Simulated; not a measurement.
## MnRh: the effect of functional

MnRh:

```
Rh Mn
1.0
     3.10370    0.00000    0.00000
     0.00000    3.10370    0.00000
     0.00000    0.00000    3.10370
Rh Mn
1 1
Cartesian
  1.5519 1.5519 1.5519
  0.0000 0.0000 0.0000
```

The cell isn't the ideal one: volume scaled by 1.06.

Alike in all runs:

| Quantity | Value |
| --- | --- |
| Program | unnamed code |
| Task | single point |
| Potentials or basis | built-in PAW |
| k mesh | 9 × 9 × 9 |
| Occupations | fermi-dirac, width 0.05 eV |
| Spin | collinear spin, ferromagnetic start |
| Starting moments | [0.6, 4.0] μB |

| functional | cutoff | pressure (GPa) | moment (μB) |
| --- | --- | --- | --- |
| LDA | 420 eV (not typed: the program's choice for these potentials) | -23.7 | 4.10 |
| PBEsol | 420 eV (not typed: the program's choice for these potentials) | -18.1 | 4.10 |
| r2SCAN | 500 eV (not typed: the program's choice for these potentials) | ? | ? |

What does the run with functional r2SCAN give?

Pressure -11.5 GPa; moment 4.27 μB.

Caveats: the PAW data sets come from PBE, with cores solved anew for the run's functional, which leaves a small shift of forces and pressure; the magnetic or orbital state may not be the lowest (some runs).

Wall-clock times with 2 atoms in the input: LDA single point, 3.8 s; PBEsol single point, 5.8 s; r2SCAN single point, 7.9 s. They ran on one thread of Intel Xeon at 2.3 GHz. This isn't a like-for-like benchmark. The hosts were shared, so the times are rough. The program was a development build.
